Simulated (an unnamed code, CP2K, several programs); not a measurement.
Energy against volume for a 4-atom cell of NaCoO2 (R3m) from a materials database, at fixed shape and fractional coordinates, computed by several methods (PBE and r2SCAN, where shown, with plane waves in the unnamed code); the cell shown is that of r2SCAN. With free coordinates or axes held, a curve is too stiff, and on another method's shape its minimum isn't the method's own volume. Space group R3m (No. 160), trigonal; a = 2.865 Å, c = 15.867 Å in the conventional setting, 9.40 Å³ an atom. Around Na lie 6 O at 2.30–2.37 Å; around Co lie 6 O at 1.93 Å; around O lie 3 Co at 1.93 Å and 3 Na at 2.37 Å; around O lie 3 Co at 1.93 Å and 3 Na at 2.30 Å. The values are computed, spin-unpolarised, and not measurements. Energies count from each curve's lowest point; fits are third-order Birch-Murnaghan.

```cif
data_structure
_symmetry_space_group_name_H-M 'R3m:H'
_symmetry_Int_Tables_number 160
_cell_length_a 2.8651
_cell_length_b 2.8651
_cell_length_c 15.8671
_cell_angle_alpha 90.000
_cell_angle_beta 90.000
_cell_angle_gamma 120.000
_cell_volume 112.80
loop_
_atom_site_label
_atom_site_type_symbol
_atom_site_symmetry_multiplicity
_atom_site_Wyckoff_symbol
_atom_site_fract_x
_atom_site_fract_y
_atom_site_fract_z
_atom_site_occupancy
Na1 Na 3 a 0.00000 0.00000 0.16925 1
Co1 Co 3 a 0.66667 0.33333 0.33266 1
O1 O 3 a 0.33333 0.66667 0.06225 1
O2 O 3 a 0.33333 0.66667 0.27015 1
```

light PBE (260 eV and a coarse mesh), on the shape of the cell shown:
```csv
V (Å³/atom),E (meV/atom)
8.648,48.98
9.024,34.65
9.400,34.53
9.776,0.00
10.152,44.69
10.528,76.15
```
The points scatter about the fit by more than 0.3 meV an atom, since at so low a cutoff the number of plane waves jumps with the volume, so no fit is quoted.

PBE/SZV (CP2K), on the shape of the cell shown:
```tsv
V (Å³/atom)	E (meV/atom)
8.272	275.78
8.836	124.66
9.400	38.70
9.964	0.00
10.528	0.43
```
The points scatter about the fit by more than 0.3 meV an atom, so no fit is quoted.

PBE/DZVP (CP2K), on the shape of the cell shown:
```tsv
V (Å³/atom)	E (meV/atom)
8.272	164.55
8.836	57.24
9.400	7.75
9.964	0.00
10.528	27.24
```
The points scatter about the fit by more than 0.3 meV an atom, so no fit is quoted.

Task: PBE, on the shape of its own relaxed cell, gives

| V (Å³/atom) | E (meV/atom) |
| --- | --- |
| 9.194 | 20.30 |
| 9.488 | 4.75 |
| 9.781 | 0.00 |
| 10.075 | 4.32 |
| 10.368 | 16.33 |

What equilibrium volume and bulk modulus follow?

Result: V₀ = 9.78 Å³ an atom and B₀ = 165 GPa.

Task: r2SCAN, on the shape of its own relaxed cell, gives
```tsv
V (Å³/atom)	E (meV/atom)
8.836	22.38
9.118	5.27
9.400	0.00
9.682	4.74
9.964	17.97
```
What equilibrium volume and bulk modulus follow?

Result: V₀ = 9.40 Å³ an atom and B₀ = 189 GPa.

Wall times with 4 atoms in the input, where recorded: PBE single point in the unnamed code (11 runs), 0.59 to 3.6 s each; r2SCAN single point in the unnamed code (5 runs), 7.1 to 8 s each. They ran on 2 threads of Arm Neoverse V2. The times give a sense of scale, and aren't a controlled comparison. The hosts were shared with other jobs. The unnamed code was a development build.
